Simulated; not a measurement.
Geometry optimisation: input, command and trajectory.

```yaml
crystal:
  lattice:
    - [-5.6567731044, 0.0, 0.0]
    - [-2.8283865522, 4.8989092119, 0.0]
    - [-2.8283865522, 1.6329697373, -8.0790395103]
  atoms:
    - { symbol: B, position: [0.7396011674, 0.757778677, 0.7508802293] }
    - { symbol: B, position: [0.2453352286, 0.2509818461, 0.2489316073] }
    - { symbol: B, position: [0.6602512907, 0.6538923924, 0.5407177147] }
    - { symbol: B, position: [0.1609642451, 0.1555543225, 0.0385868343] }
    - { symbol: B, position: [0.6533256245, 0.148972286, 0.5378833541] }
    - { symbol: B, position: [0.1619138612, 0.6439307965, 0.0343027366] }
    - { symbol: B, position: [0.1430411593, 0.6567926459, 0.5325092349] }
    - { symbol: B, position: [0.6420610255, 0.1664195823, 0.0374968086] }
    - { symbol: C, position: [0.3467787648, 0.8431671596, 0.9634315243] }
    - { symbol: B, position: [0.8520689988, 0.3401371282, 0.4643004348] }
    - { symbol: B, position: [0.8410983126, 0.8376614834, 0.9657922481] }
    - { symbol: C, position: [0.3373398804, 0.3385339902, 0.4633327881] }
    - { symbol: B, position: [0.8424692388, 0.3540237392, 0.967449806] }
    - { symbol: B, position: [0.337319399, 0.8591499428, 0.4630627099] }
    - { symbol: B, position: [0.6590056145, 0.6634526125, 0.3308346087] }
    - { symbol: C, position: [0.1664129389, 0.160648028, 0.8292862076] }
    - { symbol: B, position: [0.6639261836, 0.3388732866, 0.3321354077] }
    - { symbol: B, position: [0.1620931711, 0.8431631107, 0.8280984197] }
    - { symbol: B, position: [0.3412876359, 0.6592816588, 0.3296099638] }
    - { symbol: B, position: [0.8476143411, 0.1581751653, 0.8287242694] }
    - { symbol: B, position: [0.1560262739, 0.8383686814, 0.1684276807] }
    - { symbol: B, position: [0.6544732935, 0.3373783142, 0.6671898609] }
    - { symbol: B, position: [0.8366724708, 0.8417335315, 0.1695690259] }
    - { symbol: B, position: [0.3440480757, 0.3285246174, 0.6684090638] }
    - { symbol: B, position: [0.8373266222, 0.1565760573, 0.1666478532] }
    - { symbol: B, position: [0.3342544233, 0.6576296783, 0.6695102547] }
    - { symbol: B, position: [0.8131829218, 0.8101640693, 0.571172691] }
    - { symbol: C, position: [0.3062345354, 0.3140493091, 0.0675130424] }
    - { symbol: B, position: [0.694823595, 0.6831012753, 0.9279746661] }
    - { symbol: B, position: [0.1871572413, 0.2006075078, 0.4231708608] }
  symmetry: { detect: false }
basis:
  ecutwfc: 420
kpoints:
  mp_grid: { grid: [3, 3, 2], shift: [0.0, 0.0, 0.5] }
hamiltonian:
  xc: pbe
scf:
  occupations: { method: gaussian, width: 0.1 }
  lower_state_search: "off"
output:
  forces: true
  stress: true
  eigenvalues: true
relax:
  adjacent_minimum: "off"
  f_tol: 0.04
  max_steps: 50
  cell: { stress_tol: 0.3 }
```

```bash
dft run input.yaml --threads 4 --pin off --max-ram 9216MiB --backend cpu --events-out ev --progress --plain --runs-dir out
```

Theory: DFT PBE, scalar-relativistic, plane waves, PAW.

Of 14 frames 7 are shown, positions in Å and forces in eV/Å; the SCF threshold varies from step to step. Steps run on the plane waves of an earlier cell, with a Pulay correction in the pressure. The basis is chosen afresh for the last frame, the zero of the energies, and can be on the way; energy and pressure step there, also at an unchanged geometry. The mark taken_back stands on steps that the optimiser undid.

```xyz
30
Lattice="-5.6568 0.0000 0.0000 -2.8284 4.8989 0.0000 -2.8284 1.6330 -8.0790" Properties=species:S:1:pos:R:3:forces:R:3 pbc="T T T" step=1 free_energy_over_end_meV_per_atom=124.77 pressure_GPa=5.26
B    -8.4508    4.9385   -6.0664   -0.1910    0.2710    2.0000
B    -2.8018    1.6360   -2.0111    0.2270   -0.2130    5.2060
B    -7.1137    4.0863   -4.3685    1.3490   -0.3000   -0.4090
B    -1.4596    0.8251   -0.3117   -0.1240   -0.0260    0.8170
B    -5.6384    1.6081   -4.3456    0.1500    1.1210   -0.5640
B    -2.8342    3.2106   -0.2771    0.0310    0.9290   -0.0860
B    -4.1730    4.0871   -4.3022   -1.9360   -1.2640   -0.9570
B    -4.2087    0.8765   -0.3029   -0.3480   -1.0760    0.4340
C    -7.0714    5.7039   -7.7836    0.5880    0.1280   -0.0640
B    -7.0952    2.4245   -3.7511    1.8460    0.8930    0.0900
B    -9.8588    5.6807   -7.8027   -1.7390    1.3880    0.6470
C    -4.1762    2.4151   -3.7433   -2.4530    1.4560   -0.7430
B    -8.5033    3.3141   -7.8161    0.2460   -2.4000    1.0180
B    -5.6479    4.9651   -3.7411    0.3290   -2.1180   -0.1620
B    -6.5401    3.7904   -2.6728   -0.8040    0.2650    0.5740
C    -3.7413    2.1412   -6.6998    0.7030   -0.0800   -0.6750
B    -5.6536    2.2025   -2.6833    0.3160   -0.6200    0.5170
B    -5.6439    5.4828   -6.6902   -0.3720   -0.1460    0.2140
B    -4.7276    3.7680   -2.6629    0.1710    0.2280    0.2370
B    -7.5861    2.1282   -6.6953    0.1620    0.7800    0.1370
B    -3.7302    4.3821   -1.3607   -0.2420   -0.6500   -0.1770
B    -6.5435    2.7423   -5.3903   -0.7710   -0.4280   -0.9030
B    -7.5932    4.4005   -1.3700    0.8620   -0.6560   -0.4200
B    -4.7659    2.7009   -5.4001    1.4050    0.1650   -0.8310
B    -5.6508    1.0392   -1.3464   -0.1140    0.4480   -0.9170
B    -5.6445    4.3150   -5.4090    0.0290    0.2440    0.0270
B    -8.5069    4.9016   -4.6145    0.9810   -0.2450    4.8250
C    -2.8115    1.6487   -0.5454   -0.3900   -0.5710   -0.2090
B    -8.4872    4.8618   -7.4971    1.9660    2.1090   -4.5980
B    -2.8230    1.6738   -3.4188   -1.8790    0.3650   -5.0250
30
Lattice="-5.6763 -0.0012 -0.0540 -2.8371 4.9276 -0.0729 -2.9149 1.7179 -8.0729" Properties=species:S:1:pos:R:3:forces:R:3 pbc="T T T" step=3 free_energy_over_end_meV_per_atom=21.24 pressure_GPa=-0.66
B    -8.5302    5.0603   -5.9537   -0.4770    0.2130    1.2750
B    -2.8768    1.6490   -2.0237   -0.1300    0.0820    0.1700
B    -7.1086    4.1110   -4.4514   -0.0120    0.0950   -0.0730
B    -1.4414    0.8405   -0.3051    0.0420    0.0460    0.0880
B    -5.7128    1.7082   -4.4769    0.0600   -0.5170   -0.6060
B    -2.8155    3.2492   -0.3412    0.0050    0.0970   -0.1530
B    -4.3216    4.1112   -4.4541    0.2920    0.1780   -0.7650
B    -4.2282    0.8213   -0.3368    0.0130    0.0160   -0.1140
C    -7.0993    5.8424   -7.8629   -0.1820   -0.1560   -0.1910
B    -7.1493    2.4779   -3.8312   -0.2130    0.0280    0.0920
B    -9.9913    5.8342   -7.8413    0.0380   -0.0340   -0.0990
C    -4.3536    2.5225   -3.8902    0.1890   -0.2290   -0.1430
B    -8.5612    3.3857   -7.8205   -0.0220   -0.0630    0.0600
B    -5.7167    4.9577   -3.8248   -0.1430    0.1840    0.1630
B    -6.6135    3.8121   -2.7401    0.1280   -0.0750   -0.2880
C    -3.7580    2.2334   -6.7510   -0.0350    0.2520   -0.1670
B    -5.7098    2.2110   -2.7521   -0.0570   -0.1300   -0.1990
B    -5.7375    5.5969   -6.7413   -0.0400   -0.0020   -0.1490
B    -4.7899    3.8222   -2.7405    0.1230    0.1460   -0.1110
B    -7.6844    2.2435   -6.7392   -0.1320    0.0100   -0.2490
B    -3.7274    4.3839   -1.4497    0.1300   -0.0620    0.0890
B    -6.6415    2.7964   -5.5194   -0.2060    0.0210    0.1540
B    -7.5859    4.3896   -1.4701   -0.0570   -0.0060    0.2280
B    -4.8046    2.7847   -5.5689    0.2400   -0.0280    0.0060
B    -5.6586    1.0411   -1.4296    0.0860   -0.0800   -0.0580
B    -5.7321    4.3852   -5.5170   -0.0610    0.1580    0.0500
B    -8.5395    4.9353   -4.3864   -0.0170    0.1010    0.8230
C    -2.8250    1.6312   -0.5620    0.2540   -0.2300   -0.0130
B    -8.4914    5.0652   -7.5487    0.1580   -0.0100    0.2830
B    -2.9947    1.7336   -3.5593    0.0260   -0.0050   -0.1050
30
Lattice="-5.6686 0.0360 -0.1409 -2.8655 4.9244 -0.1274 -3.0459 1.7475 -7.9764" Properties=species:S:1:pos:R:3:forces:R:3 pbc="T T T" step=5 free_energy_over_end_meV_per_atom=17.22 pressure_GPa=3.11 taken_back
B    -8.7975    5.1289   -5.6527    0.3470    0.0470   -4.5490
B    -2.9770    1.7228   -2.0083   -0.2860    0.0770   -2.0090
B    -7.2439    4.1748   -4.3895    0.6110   -0.2000   -0.4830
B    -1.3999    0.8178   -0.3519    0.3950   -0.2370   -0.2430
B    -5.8152    1.7421   -4.5925    0.1440    0.4140    0.0060
B    -2.8101    3.2200   -0.4070   -0.0230    0.0220   -0.0910
B    -4.4082    4.2012   -4.6252   -0.6660   -0.5160    0.4480
B    -4.1796    0.8287   -0.4183   -0.1260   -0.0760   -0.0320
C    -7.2899    5.8360   -7.8376    0.4900    0.2340   -0.0330
B    -7.2227    2.5283   -3.8506   -0.2190    0.0720    0.1410
B   -10.1244    5.8655   -7.8262    0.0420    0.0490   -0.3720
C    -4.4158    2.5710   -4.0211    0.3260   -0.3850    0.2210
B    -8.6636    3.4570   -7.8136    0.0360    0.0050   -0.3430
B    -5.8071    5.0049   -3.8646   -0.1850    0.1800    0.1850
B    -6.5791    3.8020   -2.7915   -0.1180    0.1300    0.1580
C    -3.8773    2.2845   -6.7581   -0.3990   -0.1120    0.2010
B    -5.7148    2.1895   -2.9006   -0.0950    0.0800    0.1960
B    -5.9270    5.6329   -6.7459   -0.1430    0.0070   -0.1070
B    -4.7596    3.8655   -2.8893   -0.0620    0.1290    0.0260
B    -7.8298    2.3062   -6.7527    0.0440    0.0500   -0.1140
B    -3.7046    4.3443   -1.5227   -0.0500   -0.0490    0.0300
B    -6.8079    2.8682   -5.5353    0.0440    0.1200    0.0840
B    -7.5523    4.3845   -1.5481    0.1220   -0.0620    0.0650
B    -4.9172    2.8366   -5.6291    0.1570    0.0310   -0.0650
B    -5.5880    1.0321   -1.5463   -0.0720    0.0060    0.2260
B    -5.9146    4.4470   -5.5495    0.0670   -0.0290    0.2060
B    -8.6770    5.0389   -4.2146    0.1800   -0.1400    4.2040
C    -2.7340    1.5845   -0.6548   -0.3260    0.2210    3.0160
B    -8.6499    5.0978   -7.3383   -0.0540   -0.1010    0.2010
B    -3.0893    1.7741   -3.5260   -0.1840    0.0340   -1.1720
30
Lattice="-5.6534 0.0106 -0.1165 -2.8359 4.9055 -0.1200 -2.9961 1.7405 -8.0362" Properties=species:S:1:pos:R:3:forces:R:3 pbc="T T T" step=7 free_energy_over_end_meV_per_atom=0.59 pressure_GPa=-0.02
B    -8.6730    5.0407   -5.7062    0.1610    0.1520    0.1110
B    -2.9340    1.6798   -2.0593   -0.0080    0.0340    0.0290
B    -7.1763    4.1544   -4.4170   -0.1000    0.0960   -0.0730
B    -1.4097    0.8127   -0.3614   -0.0170    0.0130   -0.1010
B    -5.7610    1.7302   -4.6185   -0.0590   -0.0770   -0.0930
B    -2.7911    3.2104   -0.3856   -0.0010   -0.0440   -0.0580
B    -4.3570    4.1656   -4.5960   -0.0420   -0.0640   -0.0570
B    -4.1827    0.8095   -0.4082   -0.0240   -0.0450    0.0230
C    -7.1911    5.8236   -7.8659   -0.0140   -0.0110   -0.0570
B    -7.1830    2.5093   -3.8722   -0.0030    0.0130   -0.0540
B   -10.0299    5.8253   -7.8746    0.0940   -0.0420    0.0390
C    -4.3649    2.5381   -4.0334   -0.0550   -0.0910    0.0990
B    -8.6094    3.4253   -7.8822    0.0360    0.0800    0.0700
B    -5.7572    4.9703   -3.8503   -0.0110   -0.0170   -0.0780
B    -6.5520    3.7680   -2.7973   -0.0280    0.0210    0.1510
C    -3.8460    2.2667   -6.8110    0.0230    0.0750    0.0270
B    -5.6908    2.1304   -2.9162   -0.0380    0.2600    0.0300
B    -5.8387    5.6173   -6.7834    0.0140   -0.0440    0.0380
B    -4.7178    3.8309   -2.8834   -0.1190   -0.0130    0.1710
B    -7.7628    2.2844   -6.8006   -0.0110    0.0990    0.0300
B    -3.6769    4.3148   -1.5119   -0.1100    0.0090    0.0380
B    -6.7492    2.8599   -5.5630   -0.0410    0.0390   -0.0480
B    -7.5090    4.3331   -1.5262    0.0130   -0.0380    0.0180
B    -4.8633    2.8212   -5.6555    0.1280    0.1240   -0.0370
B    -5.5863    0.9952   -1.5280   -0.0560   -0.0720    0.0200
B    -5.8430    4.4423   -5.5524    0.0400   -0.0600   -0.0090
B    -8.6315    5.0459   -4.1312    0.2940   -0.2150   -0.0430
C    -2.7720    1.5951   -0.6152    0.0250    0.0070   -0.0360
B    -8.5576    5.0636   -7.3801   -0.0680   -0.1930   -0.1010
B    -3.0409    1.7560   -3.5944   -0.0240    0.0060   -0.0480
30
Lattice="-5.6538 0.0147 -0.1170 -2.8397 4.9068 -0.1191 -2.9982 1.7405 -8.0451" Properties=species:S:1:pos:R:3:forces:R:3 pbc="T T T" step=10 free_energy_over_end_meV_per_atom=-0.10 pressure_GPa=-0.07
B    -8.6588    5.0583   -5.7155    0.0260   -0.0150    0.0160
B    -2.9365    1.6832   -2.0665    0.0090    0.0000    0.0190
B    -7.1703    4.1559   -4.4368   -0.0030    0.0050   -0.0240
B    -1.4146    0.8161   -0.3610   -0.0060    0.0050   -0.0160
B    -5.7620    1.7291   -4.6164   -0.0140    0.0080   -0.0270
B    -2.7982    3.2107   -0.3900    0.0050    0.0040    0.0040
B    -4.3537    4.1615   -4.5891   -0.0040    0.0160    0.0060
B    -4.1876    0.8107   -0.4110   -0.0100   -0.0050   -0.0060
C    -7.1985    5.8243   -7.8757   -0.0050   -0.0190   -0.0060
B    -7.1870    2.5119   -3.8835   -0.0040    0.0060   -0.0250
B   -10.0340    5.8279   -7.8864    0.0030    0.0000    0.0060
C    -4.3741    2.5371   -4.0257   -0.0030   -0.0070   -0.0030
B    -8.6126    3.4280   -7.8867    0.0090    0.0160    0.0040
B    -5.7578    4.9737   -3.8596   -0.0020   -0.0110   -0.0200
B    -6.5672    3.7786   -2.8002   -0.0280    0.0140    0.0260
C    -3.8444    2.2711   -6.8148    0.0090    0.0100    0.0090
B    -5.7022    2.1568   -2.9076    0.0070    0.0030   -0.0170
B    -5.8403    5.6152   -6.7923    0.0180   -0.0240    0.0190
B    -4.7418    3.8319   -2.8671   -0.0170   -0.0050    0.0160
B    -7.7633    2.2903   -6.8103    0.0140    0.0070    0.0180
B    -3.6981    4.3192   -1.5040   -0.0010   -0.0160    0.0030
B    -6.7456    2.8590   -5.5721   -0.0160   -0.0050   -0.0260
B    -7.5241    4.3406   -1.5288    0.0150   -0.0110   -0.0200
B    -4.8549    2.8274   -5.6554   -0.0060    0.0080   -0.0010
B    -5.5987    1.0022   -1.5278    0.0140   -0.0180    0.0070
B    -5.8303    4.4381   -5.5601   -0.0010    0.0170   -0.0200
B    -8.6082    5.0277   -4.1466   -0.0010    0.0180    0.0110
C    -2.7762    1.5967   -0.6225   -0.0030    0.0090    0.0210
B    -8.5645    5.0613   -7.3941   -0.0170   -0.0060    0.0110
B    -3.0468    1.7575   -3.6021    0.0130   -0.0040    0.0170
30
Lattice="-5.6525 0.0128 -0.1140 -2.8374 4.9050 -0.1174 -2.9927 1.7390 -8.0408" Properties=species:S:1:pos:R:3:forces:R:3 pbc="T T T" step=12 free_energy_over_end_meV_per_atom=0.07 pressure_GPa=0.04 taken_back
B    -8.6351    5.0431   -5.6986    0.0200    0.0080    0.1030
B    -2.9423    1.6846   -2.0438   -0.0330    0.0370   -0.3460
B    -7.1662    4.1551   -4.4438    0.0160   -0.0070   -0.0180
B    -1.4144    0.8149   -0.3613   -0.0050   -0.0030    0.0330
B    -5.7551    1.7269   -4.6175   -0.0600    0.0020    0.0030
B    -2.7965    3.2100   -0.3894   -0.0080    0.0230    0.0380
B    -4.3465    4.1598   -4.5807   -0.0160    0.0340    0.0050
B    -4.1881    0.8081   -0.4142   -0.0390   -0.0140    0.0390
C    -7.1898    5.8200   -7.8668   -0.0160   -0.0100   -0.0020
B    -7.1851    2.5094   -3.8901   -0.0150   -0.0230    0.0200
B   -10.0240    5.8226   -7.8815    0.0390   -0.0110    0.0180
C    -4.3704    2.5356   -4.0183    0.0160   -0.0200    0.0250
B    -8.6056    3.4251   -7.8809    0.0150    0.0130    0.0040
B    -5.7543    4.9714   -3.8592    0.0140    0.0030    0.0010
B    -6.5708    3.7762   -2.8034   -0.0060   -0.0010    0.0190
C    -3.8372    2.2701   -6.8107    0.0340   -0.0010   -0.0020
B    -5.7042    2.1527   -2.9090    0.0100    0.0290   -0.0500
B    -5.8290    5.6125   -6.7875    0.0170    0.0010   -0.0100
B    -4.7452    3.8290   -2.8623   -0.0100   -0.0160    0.0050
B    -7.7540    2.2871   -6.8073   -0.0100   -0.0090   -0.0240
B    -3.6997    4.3159   -1.5022   -0.0140   -0.0190    0.0170
B    -6.7355    2.8560   -5.5736   -0.0220    0.0120   -0.0010
B    -7.5234    4.3359   -1.5292    0.0140   -0.0120    0.0020
B    -4.8458    2.8268   -5.6507    0.0140    0.0000   -0.0020
B    -5.6002    0.9987   -1.5283    0.0040   -0.0160    0.0150
B    -5.8186    4.4364   -5.5578   -0.0190    0.0070    0.0100
B    -8.6030    5.0303   -4.1292   -0.0020    0.0340   -0.0550
C    -2.7762    1.5958   -0.6130    0.0490   -0.0220    0.2820
B    -8.5561    5.0572   -7.3814   -0.0210   -0.0150   -0.0490
B    -3.0438    1.7563   -3.5831    0.0320   -0.0040   -0.0780
30
Lattice="-5.6533 0.0147 -0.1173 -2.8394 4.9065 -0.1205 -2.9985 1.7424 -8.0409" Properties=species:S:1:pos:R:3:forces:R:3 pbc="T T T" step=14 free_energy_over_end_meV_per_atom=0.00 pressure_GPa=0.00
B    -8.6503    5.0544   -5.7076    0.0180   -0.0080    0.0150
B    -2.9372    1.6843   -2.0621   -0.0020    0.0070   -0.0170
B    -7.1712    4.1586   -4.4396    0.0010    0.0060   -0.0190
B    -1.4145    0.8153   -0.3617   -0.0020    0.0000    0.0020
B    -5.7627    1.7315   -4.6186   -0.0060    0.0020   -0.0250
B    -2.7973    3.2104   -0.3896   -0.0050    0.0000    0.0000
B    -4.3529    4.1642   -4.5851   -0.0050    0.0020   -0.0030
B    -4.1877    0.8097   -0.4127   -0.0010   -0.0010   -0.0070
C    -7.1980    5.8250   -7.8707   -0.0010   -0.0090   -0.0110
B    -7.1883    2.5133   -3.8871   -0.0010    0.0100   -0.0060
B   -10.0322    5.8291   -7.8840    0.0030   -0.0020    0.0020
C    -4.3742    2.5383   -4.0244   -0.0050    0.0010    0.0060
B    -8.6117    3.4301   -7.8843    0.0020    0.0000    0.0050
B    -5.7580    4.9743   -3.8598   -0.0050   -0.0080    0.0010
B    -6.5701    3.7786   -2.8017   -0.0050    0.0000    0.0020
C    -3.8438    2.2729   -6.8116    0.0100    0.0100    0.0020
B    -5.7038    2.1561   -2.9108    0.0050    0.0040   -0.0130
B    -5.8381    5.6168   -6.7892    0.0080    0.0010    0.0010
B    -4.7451    3.8309   -2.8651   -0.0090   -0.0080    0.0100
B    -7.7620    2.2921   -6.8083   -0.0110    0.0020   -0.0070
B    -3.6992    4.3166   -1.5039   -0.0110   -0.0070    0.0070
B    -6.7451    2.8614   -5.5735    0.0040    0.0070    0.0000
B    -7.5241    4.3390   -1.5308    0.0000   -0.0050    0.0040
B    -4.8541    2.8308   -5.6538    0.0090    0.0040   -0.0010
B    -5.5985    0.9996   -1.5295   -0.0030   -0.0120    0.0000
B    -5.8286    4.4406   -5.5594    0.0040   -0.0030    0.0060
B    -8.6087    5.0344   -4.1396    0.0080    0.0160    0.0230
C    -2.7760    1.5967   -0.6195    0.0070   -0.0080    0.0130
B    -8.5649    5.0621   -7.3890    0.0020   -0.0010    0.0070
B    -3.0464    1.7585   -3.5985   -0.0110    0.0010    0.0010
```

It took 74 s on 4 threads of Arm Neoverse V2, on a shared host, peak memory 0.68 GiB.

The k mesh is coarse.